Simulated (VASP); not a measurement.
BiClO:

```
Bi Cl O
1.0
     3.88551    0.00000    0.00000
     0.00000    3.88551    0.00000
     0.00000    0.00000    7.34890
Bi Cl O
2 2 2
Direct
  0.00000 0.50000 0.67096
  0.50000 0.00000 0.32904
  0.50000 0.00000 0.85280
  0.00000 0.50000 0.14720
  0.50000 0.50000 0.50000
  0.00000 0.00000 0.50000
```

```yaml
Program: VASP 6.6.1
Task: relaxation of cell and atoms
Functional: rev-vdW-DF2
Potentials_or_basis: VASP PAW PBE potentials, release 64 (Bi_d, Cl, O)
Cutoff: 600 eV
k_mesh: 7 × 7 × 4
Occupations: fermi-dirac, width 0.05 eV
Spin: no spin polarisation
```

At the start: pressure 2.1 GPa; volume 18.49 Å³/atom.

Where does the relaxation end?

Over 5 steps the energy falls by 2.7 meV/atom and the volume is 18.82 Å³/atom (+1.8 %); space group P4/nmm (No. 129, to 0.05 Å).

The path:
| step | energy change (eV) | largest force (eV/Å) | pressure (GPa) | volume (Å³) |
| --- | --- | --- | --- | --- |
| 1 | 0.0000 | 0.3623 | 2.11 | 110.95 |
| 2 | -0.0013 | 0.3505 | -1.87 | 114.90 |
| 3 | -0.0161 | 0.0098 | 0.00 | 112.94 |
| 4 | -0.0161 | 0.0030 | 0.03 | 112.90 |
| 5 | -0.0162 | 0.0070 | 0.03 | 112.91 |

Final structure:
```
Bi Cl O
1.0
     3.91074    0.00000    0.00000
     0.00000    3.91074    0.00000
     0.00000    0.00000    7.38260
Bi Cl O
2 2 2
Direct
  0.00000 0.50000 0.67212
  0.50000 0.00000 0.32788
  0.50000 0.00000 0.85287
  0.00000 0.50000 0.14713
  0.50000 0.50000 0.50000
  0.00000 0.00000 0.50000
```

The cell as given is a measured one (18.49 Å³/atom); rev-vdW-DF2 puts the equilibrium volume +1.8 % from it, thermal expansion not counted.

Caveat: the PAW data sets were made with another functional, which shifts forces and pressure a little.

The rev-vdW-DF2 cell relaxation behind this (6 atoms in its input) took 7.2 min of wall time on one MPI rank of Intel Xeon Platinum 8559C (Emerald Rapids). Command: `mpirun -np 1 vasp_std > vasp.out`. The host was shared with other jobs, which can slow a run.
